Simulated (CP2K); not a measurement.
# CuCl2 (P4/mmm) in CP2K: reference runs

How does CuCl2 come out in PBE? The cell is run as given and disturbed.

Program: CP2K 2026.2. These are calculated values, not measurements. Logs are shortened: lines on timing, memory, paths and dates and some standing lists are left out, and cuts for length are marked.

## 1. The crystal as given

Symmetry: P4/mmm, No. 123, tetragonal system. The conventional cell has a = 4.521 Å, b = 4.521 Å, c = 4.318 Å, α = 90.00°, β = 90.00°, γ = 90.00°. Cu (site symmetry 4/mmm) is surrounded by 4 Cl at 2.26 Å. Cl (site symmetry mmm) has 2 Cu at 2.26 Å as nearest neighbours.

Measurements of this composition are mostly on another form, of space group No. 12.

## 2. Single point, PBE

Contents of cucl2_scf.inp:

```
&GLOBAL
  PROJECT cucl2_scf
  RUN_TYPE ENERGY_FORCE
  PRINT_LEVEL LOW
&END GLOBAL
&FORCE_EVAL
  METHOD QS
  STRESS_TENSOR ANALYTICAL
  &DFT
    BASIS_SET_FILE_NAME BASIS_MOLOPT_UZH
    POTENTIAL_FILE_NAME POTENTIAL_UZH
    &MGRID
      CUTOFF 450
      REL_CUTOFF 60
      NGRIDS 5
    &END MGRID
    &QS
      METHOD GPW
      EPS_DEFAULT 1.0E-10
    &END QS
    &KPOINTS
      SCHEME MONKHORST-PACK 6 6 6
      GAMMA_CENTERED T
      SYMMETRY T
      SYMMETRY_BACKEND SPGLIB
    &END KPOINTS
    &SCF
      SCF_GUESS ATOMIC
      EPS_SCF 1.0E-6
      MAX_SCF 100
      ADDED_MOS 15
      CHOLESKY OFF
      EPS_EIGVAL 1.0E-7
      &DIAGONALIZATION ON
        ALGORITHM STANDARD
      &END DIAGONALIZATION
      &MIXING ON
        METHOD BROYDEN_MIXING
        ALPHA 0.4
        BETA 1.5
        NBUFFER 8
      &END MIXING
      &SMEAR ON
        METHOD FERMI_DIRAC
        ELECTRONIC_TEMPERATURE [K] 580.226
      &END SMEAR
    &END SCF
    &XC
      &XC_FUNCTIONAL
        &GGA_X_PBE
        &END GGA_X_PBE
        &GGA_C_PBE
        &END GGA_C_PBE
      &END XC_FUNCTIONAL
    &END XC
    &PRINT
      &KPOINTS ON
      &END KPOINTS
      &MULLIKEN ON
      &END MULLIKEN
      &MO ON
        ENERGIES T
        OCCUPATION_NUMBERS T
        &EACH
          QS_SCF 0
        &END EACH
        ADD_LAST NUMERIC
      &END MO
      &LOWDIN ON
      &END LOWDIN
      &HIRSHFELD ON
        SHAPE_FUNCTION DENSITY
      &END HIRSHFELD
      &E_DENSITY_CUBE ON
        STRIDE 1
      &END E_DENSITY_CUBE
      &V_HARTREE_CUBE ON
        STRIDE 1
      &END V_HARTREE_CUBE
      &ELF_CUBE ON
        STRIDE 1
      &END ELF_CUBE
    &END PRINT
  &END DFT
  &SUBSYS
    &CELL
      ABC 4.5206480000 4.5206480000 4.3177120000
      ALPHA_BETA_GAMMA 90.0000000000 90.0000000000 90.0000000000
      PERIODIC XYZ
    &END CELL
    &COORD
      SCALED
      Cu  0.0000000000 0.0000000000 0.0000000000
      Cl  0.0000000000 0.5000000000 0.0000000000
      Cl  0.5000000000 0.0000000000 0.0000000000
    &END COORD
    &KIND Cu
      BASIS_SET TZVP-MOLOPT-PBE-GTH-q11
      POTENTIAL GTH-PBE-q11
    &END KIND
    &KIND Cl
      BASIS_SET TZVP-MOLOPT-PBE-GTH-q7
      POTENTIAL GTH-PBE-q7
    &END KIND
    &PRINT
      &ATOMIC_COORDINATES ON
      &END ATOMIC_COORDINATES
      &CELL ON
      &END CELL
    &END PRINT
  &END SUBSYS
  &PRINT
    &FORCES ON
    &END FORCES
    &STRESS_TENSOR ON
    &END STRESS_TENSOR
  &END PRINT
&END FORCE_EVAL
```

Potentials or basis: POTENTIAL_UZH Cu GTH-PBE-q11, Cl GTH-PBE-q7; TZVP-MOLOPT-PBE-GTH basis.

Command:

```sh
> OMP_NUM_THREADS=1 cp2k.psmp -i cucl2_scf.inp -o cucl2_scf.out
```

cucl2_scf.out:

```text

 CP2K| version string:                                       CP2K version 2026.2
 CP2K| Input file name                                             cucl2_scf.inp

 GLOBAL| Force Environment number                                              1
 GLOBAL| Basis set file name                                    BASIS_MOLOPT_UZH
 GLOBAL| Potential file name                                       POTENTIAL_UZH
 GLOBAL| MM Potential file name                                     MM_POTENTIAL
 GLOBAL| Coordinate file name                                      __STD_INPUT__
 GLOBAL| Method name                                                        CP2K
 GLOBAL| Project name                                                  cucl2_scf
 GLOBAL| Run type                                                   ENERGY_FORCE
 GLOBAL| FFT library                                                       FFTW3
 GLOBAL| Diagonalization library                                       ScaLAPACK
 GLOBAL| Cholesky decomposition library                                ScaLAPACK
 GLOBAL| DGEMM library                                                      BLAS
 GLOBAL| Direct generalized diagonalization requested                          F
 GLOBAL| Matrix multiplication library                                 ScaLAPACK
 GLOBAL| Global print level                                                  LOW
 GLOBAL| Total number of message passing processes                             1
 GLOBAL| Number of threads for this process                                    1
 GLOBAL| CPU model name            Intel(R) Xeon(R) Platinum 8375C CPU @ 2.90GHz

 CELL| Volume [angstrom^3]:                                            88.237878
 CELL| Vector a [angstrom]:       4.521     0.000     0.000   |a| =     4.520648
 CELL| Vector b [angstrom]:       0.000     4.521     0.000   |b| =     4.520648
 CELL| Vector c [angstrom]:       0.000     0.000     4.318   |c| =     4.317712
 CELL| Angle (b,c), alpha [degree]:                                    90.000000
 CELL| Angle (a,c), beta  [degree]:                                    90.000000
 CELL| Angle (a,b), gamma [degree]:                                    90.000000
 CELL| Numerically orthorhombic:                                             YES
 CELL| Periodicity                                                           XYZ

 CELL_REF| Volume [angstrom^3]:                                        88.237878
 CELL_REF| Vector a [angstrom     4.521     0.000     0.000   |a| =     4.520648
 CELL_REF| Vector b [angstrom     0.000     4.521     0.000   |b| =     4.520648
 CELL_REF| Vector c [angstrom     0.000     0.000     4.318   |c| =     4.317712
 CELL_REF| Angle (b,c), alpha [degree]:                                90.000000
 CELL_REF| Angle (a,c), beta  [degree]:                                90.000000
 CELL_REF| Angle (a,b), gamma [degree]:                                90.000000
 CELL_REF| Numerically orthorhombic:                                         YES
 CELL_REF| Periodicity                                                       XYZ

[... 8 lines left out ...]
 TOTAL NUMBERS AND MAXIMUM NUMBERS

  Total number of            - Atomic kinds:                                   2
                             - Atoms:                                          3
                             - Shell sets:                                     3
                             - Shells:                                        24
                             - Primitive Cartesian functions:                 14
                             - Cartesian basis functions:                     76
                             - Spherical basis functions:                     68

  Maximum angular momentum of- Orbital basis functions:                        3
                             - Local part of the GTH pseudopotential:          0
                             - Non-local part of the GTH pseudopotential:      4

 MODULE QUICKSTEP: ATOMIC COORDINATES IN ANGSTROM

   Atom Kind Element         X             Y             Z       Z(eff)     Mass
      1    1 Cu   29      0.000000      0.000000      0.000000  11.0000  63.5460
      2    2 Cl   17      0.000000      2.260324      0.000000   7.0000  35.4530
      3    2 Cl   17      2.260324      0.000000      0.000000   7.0000  35.4530

 SCF PARAMETERS         Density guess:                                    ATOMIC
                        --------------------------------------------------------
                        max_scf:                                             100
                        max_scf_history:                                       0
                        max_diis:                                              4
[... 5 lines left out ...]
                        --------------------------------------------------------
                        level_shift [a.u.]:                             0.000000
                        added MOs                                        15    0
                        --------------------------------------------------------
                        Mixing method:                            BROYDEN_MIXING
[... 74 lines left out ...]

  Step     Update method      Time    Convergence         Total energy    Change
  ------------------------------------------------------------------------------
     1 NoMix/Diag. 0.40E+00    1.5     1.48549536       -77.7716743597 -7.78E+01
     2 Broy./Diag. 0.40E+00    1.3     0.26367307       -76.6561257016  1.12E+00
     3 Broy./Diag. 0.40E+00    1.3     0.04591960       -77.4221605461 -7.66E-01
     4 Broy./Diag. 0.40E+00    1.3     0.08367028       -77.5840649947 -1.62E-01
     5 Broy./Diag. 0.40E+00    1.3     0.06106754       -77.7272183532 -1.43E-01
     6 Broy./Diag. 0.40E+00    1.4     0.06692946       -77.8094343914 -8.22E-02
     7 Broy./Diag. 0.40E+00    2.7     0.02129763       -77.7490630110  6.04E-02
     8 Broy./Diag. 0.40E+00    1.6     0.01357873       -77.7709342989 -2.19E-02
     9 Broy./Diag. 0.40E+00    1.3     0.00919808       -77.7481911697  2.27E-02
    10 Broy./Diag. 0.40E+00    1.2     0.00670676       -77.7613991986 -1.32E-02
    11 Broy./Diag. 0.40E+00    1.3     0.00149331       -77.7548552546  6.54E-03
    12 Broy./Diag. 0.40E+00    1.9     0.00059769       -77.7566824340 -1.83E-03
    13 Broy./Diag. 0.40E+00    1.7     0.00035802       -77.7562068971  4.76E-04
    14 Broy./Diag. 0.40E+00    1.7     0.00018179       -77.7565734737 -3.67E-04
    15 Broy./Diag. 0.40E+00    1.8     0.00001480       -77.7563871184  1.86E-04
    16 Broy./Diag. 0.40E+00    1.5     0.00002760       -77.7564400323 -5.29E-05
    17 Broy./Diag. 0.40E+00    1.3     0.00001213       -77.7564260960  1.39E-05
    18 Broy./Diag. 0.40E+00    1.2     0.00000280       -77.7564382046 -1.21E-05
    19 Broy./Diag. 0.40E+00    1.2     0.00000250       -77.7564593537 -2.11E-05
    20 Broy./Diag. 0.40E+00    1.2     0.00000138       -77.7564729720 -1.36E-05
    21 Broy./Diag. 0.40E+00    1.3     0.00000073       -77.7564756621 -2.69E-06

  *** SCF run converged in    21 steps ***

  Electronic density on regular grids:        -24.9999999995        0.0000000005
  Core density on regular grids:               24.9999999976       -0.0000000024
  Total charge density on r-space grids:       -0.0000000019
  Total charge density g-space grids:          -0.0000000019

  Overlap energy of the core charge distribution:               0.00000001195832
  Self energy of the core charge distribution:               -132.07160597798165
  Core Hamiltonian energy:                                     37.65330714001754
  Hartree energy:                                              30.17729895029992
  Exchange-correlation energy:                                -13.51444041172562
  Electronic entropic energy:                                  -0.00103537245265
  Fermi energy:                                                -0.03499891514467

  Total energy:                                               -77.75647566212525
  Total energy (extrapolated to T->0):                        -77.75595797589894

 MO| EIGENVALUES AND OCCUPATION NUMBERS FOR K POINT 1
 MO|
 MO|  Index      Eigenvalue [a.u.]        Eigenvalue [eV]             Occupation
 MO|      1              -0.556299             -15.137658               2.000000
 MO|      2              -0.545311             -14.838673               2.000000
 MO|      3              -0.241597              -6.574177               2.000000
 MO|      4              -0.193396              -5.262580               2.000000
 MO|      5              -0.167307              -4.552655               2.000000
 MO|      6              -0.133114              -3.622206               2.000000
[... 462 lines left out ...]
 MO|     27               0.663674              18.059478               0.000000
 MO|     28               0.675895              18.392034               0.000000
 MO| Sum:                                                              23.638240
 MO| E(Fermi):           -0.034999 a.u.         -0.952369 eV

 [... the levels of further k-points ...]

 The electron density is written in Cube    file format to the file:

 cucl2_scf-ELECTRON_DENSITY-1_0.cube

 !-----------------------------------------------------------------------------!
                     Mulliken Population Analysis

 #  Atom  Element  Kind  Atomic population                           Net charge
       1     Cu       1         10.554527                              0.445473
       2     Cl       2          7.222736                             -0.222736
       3     Cl       2          7.222736                             -0.222736
 # Total charge                             25.000000                  0.000000

 !-----------------------------------------------------------------------------!

 !-----------------------------------------------------------------------------!
                           Hirshfeld Charges

  #Atom  Element  Kind  Ref Charge     Population                    Net charge
      1       Cu     1      11.000         10.801                         0.199
      2       Cl     2       7.000          7.100                        -0.100
      3       Cl     2       7.000          7.100                        -0.100

  Total Charge                                                            0.000
 !-----------------------------------------------------------------------------!

 LOWDIN POPULATION ANALYSIS

 #  Atom  Element  Kind  Atomic population                           Net charge
       1     Cu       1         12.627004                             -1.627004
       2     Cl       2          6.201796                              0.798204
       3     Cl       2          6.171200                              0.828800
 # Total charge                             25.000000                  0.000000

               ----- ELF is computed on the real space grid -----

 ELF is written in Cube    file format to the file:

 cucl2_scf-ELF_S1-1_0.cube

 ENERGY| Total FORCE_EVAL ( QS ) energy [hartree]            -77.756479276293163

 FORCES| Atomic forces [hartree/bohr]
 FORCES|   Atom     x               y               z               |f|
 FORCES|      1  2.34657510E-09  2.34618810E-09  2.22312182E-09   3.99415622E-09
 FORCES|      2  3.71596069E-12 -4.40916827E-11  1.83471130E-12   4.42860137E-11
 FORCES|      3 -4.47372987E-11  3.45764504E-12  2.04623571E-12   4.49173494E-11
 FORCES| Sum     2.30555376E-09  2.30555406E-09  2.22700276E-09
 FORCES| Total atomic force                                       3.94850592E-09

 STRESS| Analytical stress tensor [bar]
 STRESS|                        x                   y                   z
 STRESS|      x        9.50693091613E+03   6.23075514326E-04   5.19202603240E-04
 STRESS|      y        6.23075514326E-04   9.50693118601E+03   5.19398743466E-04
 STRESS|      z        5.19202603240E-04   5.19398743466E-04   2.16555341358E+03
 STRESS| 1/3 Trace                                             7.05980517191E+03
 STRESS| Determinant                                           1.95726481272E+11

 STRESS| Eigenvectors and eigenvalues of the analytical stress tensor [bar]
 STRESS|                        1                   2                   3
 STRESS| Eigenvalues   2.16555341358E+03   9.50693041355E+03   9.50693168859E+03
 STRESS|      x          -0.000000070723      0.778351965801      0.627828175008
 STRESS|      y          -0.000000070749     -0.627828175008      0.778351965801
 STRESS|      z           1.000000000000      0.000000010629      0.000000099470
```

It took 39 s on 1 thread of Intel Xeon Platinum 8375C at 2.90GHz (Ice Lake), shared host; peak memory 0.4 GiB.

Results:

```
Free energy            : -2115.8614 eV
Pressure               : 0.7 GPa
Band gap on the k mesh : none (metal or under the smearing width)
Mulliken charges       : Cu +0.45; Cl -0.22 e
Hirshfeld charges      : Cu +0.20; Cl -0.10 e
```

Levels at points of the mesh, in eV from the Fermi level:
| k point | band 11 | band 12 | band 13 | band 14 | band 15 | band 16 |
| --- | --- | --- | --- | --- | --- | --- |
| (0.00, 0.00, 0.00) | -0.86 | -0.74 | -0.74 | 2.54 | 7.35 | 9.78 |
| (0.00, 0.00, 0.50) | -1.18 | -0.71 | -0.71 | 3.30 | 6.78 | 9.26 |
| (0.00, 0.50, 0.00) | -0.77 | -0.63 | -0.37 | 5.90 | 7.86 | 8.23 |
| (0.00, 0.50, 0.50) | -0.60 | -0.59 | -0.59 | 5.59 | 7.11 | 8.94 |
| (0.50, 0.50, 0.00) | -0.35 | 0.17 | 1.84 | 6.62 | 7.74 | 7.85 |
| (0.50, 0.50, 0.50) | -0.56 | 0.19 | 1.85 | 4.19 | 8.62 | 8.62 |

Caveat: Mulliken charges move with the basis; this functional lacks dispersion, which binds the layers, so the pressure and a relaxed spacing across them are unreliable; the basis of atomic orbitals isn't converged, which shifts pressures, moduli and gaps; an odd number of electrons without spin polarisation forces a metal; a magnetic or distorted state may lie lower; the run has no spin polarisation; semilocal functionals often make such compounds metallic where correlation or magnetic order opens a gap, which also shifts bond lengths. With open d or f shells a metallic result of PBE can be an artefact of self-interaction; +U or a hybrid may open a gap.

(Part 1 of 2 ends here.)
